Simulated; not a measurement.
Gd2AlGe2

Method: r²SCAN, scalar-relativistic; collinear spin; PAW, 500 eV, Γ-centred 6×6×4 mesh, 0.05 eV Gaussian smearing; PAW files: the program's generated set soft_2.

```cif
data_structure
_symmetry_space_group_name_H-M 'P 1'
_symmetry_Int_Tables_number 1
_cell_length_a 5.8458
_cell_length_b 5.8458
_cell_length_c 7.7527
_cell_angle_alpha 103.154
_cell_angle_beta 103.154
_cell_angle_gamma 57.958
_cell_volume 216.85
loop_
_atom_site_label
_atom_site_type_symbol
_atom_site_fract_x
_atom_site_fract_y
_atom_site_fract_z
_atom_site_occupancy
Gd1 Gd 0.22581 0.48339 0.35234 1
Gd2 Gd 0.51661 0.77419 0.14766 1
Gd3 Gd 0.77419 0.51661 0.64766 1
Gd4 Gd 0.48339 0.22581 0.85234 1
Al1 Al 0.84174 0.15826 0.25000 1
Al2 Al 0.15826 0.84174 0.75000 1
Ge1 Ge 0.00818 0.26465 0.99822 1
Ge2 Ge 0.73535 0.99182 0.50178 1
Ge3 Ge 0.99182 0.73535 0.00178 1
Ge4 Ge 0.26465 0.00818 0.49822 1
```

The chain of runs began from a cell as deposited in COD, expanded in volume.

The cell is relaxed to zero pressure at this level.

| Item | Value |
| --- | --- |
| Space group | C2/c (No. 15) |
| Volume | 21.68 Å³/atom |
| Band gap | zero (metallic) |
| Density of states at the Fermi level | 0.24 states/(eV·atom) |
| f electrons (orthogonalised atomic orbitals) | Gd 7.05 |
| Formation energy from the elements (0 K, uncorrected) | -0.79 eV/atom |

Q: Estimate the site spin moments at this level of theory (r²SCAN).

A: Gd 7.19; Ge -0.07 μB.

**What was measured.** A cell as deposited of monoclinic Gd2AlGe2 (space group C2/c), temperature not stated, from the Crystallography Open Database (2002), has axes, shortest first, 5.684, 7.768, 10.126 Å and 21.62 Å³/atom.

**Comparison.** The computed cell (5.664, 7.753, 10.228 Å, 21.68 Å³/atom) differs from the database's by +0.3 % in volume, about +0.1 % in length. The axes miss by −0.3 %, −0.2 %, +1.0 %, so errors cancel in the volume. 

Without a U the 4f levels of Gd lie too near the Fermi level, so their share of the states there, and what hangs on it, is overstated. Scalar-relativistic only: spin–orbit splittings of the heavy atoms' levels are missing. The run wasn't fully tested for a lower electronic state. Site moments are of spin, integrated over atomic spheres.

Cost: the run behind this (10 atoms in its input, 2 SCF iterations) took 4.3 min (wall time) on 4 threads of AMD EPYC 7R43 (Zen 3), with a peak memory of 4.6 GiB. The command was `dft run input.yaml --threads 4 --pin off --max-ram 8192MiB --backend cpu --events-out ev --progress --plain --runs-dir out`. The host was shared with other jobs. The program was a development build.
